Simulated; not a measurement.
# MnAu2 (I4/mmm): which magnetic order lies lowest

An exercise on one series of results from a longer session: the logs are not shown, and one member is left open.

The COD entry's cell or inner coordinates are ideal or old and differ from later refinements, so a difference from it is no clean test against experiment.

Computed with an electronic-structure code (DFT PBE, scalar-relativistic, plane waves, PAW, unless a step's input says otherwise).

## Starting point

Symmetry: I4/mmm, No. 139, tetragonal system. Conventional cell: a = 3.398 Å, b = 3.398 Å, c = 8.779 Å, α = 90.00°, β = 90.00°, γ = 90.00°. Mn (site symmetry 4/mmm) has 10 Au at 2.78 to 2.98 Å as nearest neighbours. Au (site symmetry 4mm) has 5 Mn at 2.78 to 2.98 Å and 5 Au at 2.81 to 2.87 Å as nearest neighbours.

As a file:

```
Mn Au
1.0
    -1.69916    1.69916    4.38960
     1.69916   -1.69916    4.38960
     1.69916    1.69916   -4.38960
Mn Au
1 2
Cartesian
  0.0000 0.0000 0.0000
  0.0000 0.0000 2.9825
  0.0000 0.0000 5.7967
```

An earlier run at PBE left this cell at 16.898 Å³/atom and 0.01 GPa (16×16×16 mesh).

Set-up of the first run:

Input file input.yaml:

```yaml
crystal:
  lattice:
    - [3.3983178396, 0.0, 0.0]
    - [0.0, 3.3983178396, 0.0]
    - [0.0, 0.0, 8.7791923057]
  atoms:
    - { symbol: Mn, position: [0.0, 0.0, 0.0], spin: 3.5 }
    - { symbol: Au, position: [0.0, 0.0, 0.3397202674] }
    - { symbol: Au, position: [0.0, 0.0, 0.6602797326] }
    - { symbol: Mn, position: [0.5, 0.5, 0.5], spin: 3.5 }
    - { symbol: Au, position: [0.5, 0.5, 0.8397202674] }
    - { symbol: Au, position: [0.5, 0.5, 1.1602797326] }
basis:
  ecutwfc: 420
  ecutrho_ratio: 4
kpoints:
  mp_grid: { grid: [10, 10, 4] }
hamiltonian:
  xc: pbe
scf:
  occupations: { method: gaussian, width: 0.05 }
  lower_state_search: "off"
output:
  forces: true
  stress: true
  eigenvalues: true
  populations: true
magnetization:
  spin_polarized: true
```

On the command line:

```bash
dft run input.yaml --threads 2 --pin off --max-ram 5120MiB --backend cpu --events-out ev --progress --plain --runs-dir out
```

Among the steps run: Ferromagnetic, larger cell; Antiferromagnetic, propagation vector (1, 1, 1); Antiferromagnetic, propagation vector (1/2, 1/2, 0); Antiferromagnetic, propagation vector (1/2, 0, 1/2).

One of the session's tables, all rows but one given; the rest of the session is left out.

It belongs to the step «The orders side by side». 

| order | above the lowest (meV/atom) | largest moment (μB) | pressure (GPa) |
| --- | --- | --- | --- |
| ferromagnetic | 0.0 | 3.91 | 0.0 |
| antiferromagnetic, propagation vector (1, 1, 1) | ? | ? | ? |
| antiferromagnetic, propagation vector (1/2, 1/2, 0) | 55.7 | 3.97 | 1.5 |
| antiferromagnetic, propagation vector (1/2, 0, 1/2) | 47.0 | 3.96 | 1.1 |

Estimate the missing values for antiferromagnetic, propagation vector (1, 1, 1).

**Answer.** above the lowest (meV/atom): 31.3; largest moment (μB): 3.98; pressure (GPa): 1.3. In the column «above the lowest (meV/atom)» it lies between ferromagnetic (0.0) and antiferromagnetic, propagation vector (1/2, 0, 1/2) (47.0).

The first row is the run of the earlier session that started with parallel moments (-10065.9365 eV/atom).

To keep in mind: Only these orders were tried, at zero temperature; the one found in experiment may not be among them.

Wall-clock times, where recorded: PBE single point (6 runs, 6 atoms), 15 to 82 s each; PBE cell relaxation (2 runs, 3 to 6 atoms), 2.5 to 2.7 min each. They ran on 2 threads of Intel Xeon 6975P-C (Granite Rapids). The times give a sense of scale, and aren't a controlled comparison. The hosts were shared, so the times are rough. The program was a development build.
